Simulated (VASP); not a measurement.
The system is Si.

```xyz
1
Lattice="2.6205 0.0000 0.0000 -1.3103 2.2695 0.0000 0.0000 0.0000 2.4664" Properties=species:S:1:pos:R:3 pbc="T T T"
Si    0.0000    0.0000    0.0000
```

This isn't the form of Si at room conditions, which is diamond.

* Program: VASP 6.6.1
* Task: relaxation of cell and atoms
* Functional: PW91
* Potentials or basis: VASP PAW PBE potentials, release 64 (Si)
* Cutoff: 600 eV
* k mesh: 12 × 12 × 11
* Occupations: fermi-dirac, width 0.05 eV
* Spin: no spin polarisation

At the start: pressure 4.0 GPa; volume 14.67 Å³/atom.

Problem. Where does the relaxation end?

Solution. Over 6 steps the energy falls by 7.4 meV/atom and the volume is 15.17 Å³/atom (+3.4 %); space group P6/mmm (No. 191, to 0.05 Å).

The path:
| step | energy change (eV) | largest force (eV/Å) | pressure (GPa) | volume (Å³) |
| --- | --- | --- | --- | --- |
| 1 | 0.0000 | 0.0000 | 4.03 | 14.67 |
| 2 | -0.0050 | 0.0000 | -1.92 | 15.46 |
| 3 | -0.0074 | 0.0000 | 0.09 | 15.17 |
| 4 | -0.0074 | 0.0000 | 0.15 | 15.16 |
| 5 | -0.0074 | 0.0000 | 0.04 | 15.18 |
| 6 | -0.0074 | 0.0000 | 0.07 | 15.17 |

Final structure:
```
Si
1.0
     2.64188    0.00000    0.00000
    -1.32094    2.28794    0.00000
     0.00000    0.00000    2.50982
Si
1
Direct
  0.00000 0.00000 0.00000
```

Caveat: the PAW data sets were made with another functional, which shifts forces and pressure a little.

The PW91 cell relaxation behind this took 19 s (wall time) on one MPI rank of AMD EPYC 9R45 (Zen 5). Command: `mpirun -np 1 vasp_std > vasp.out`. The host was shared with other jobs.
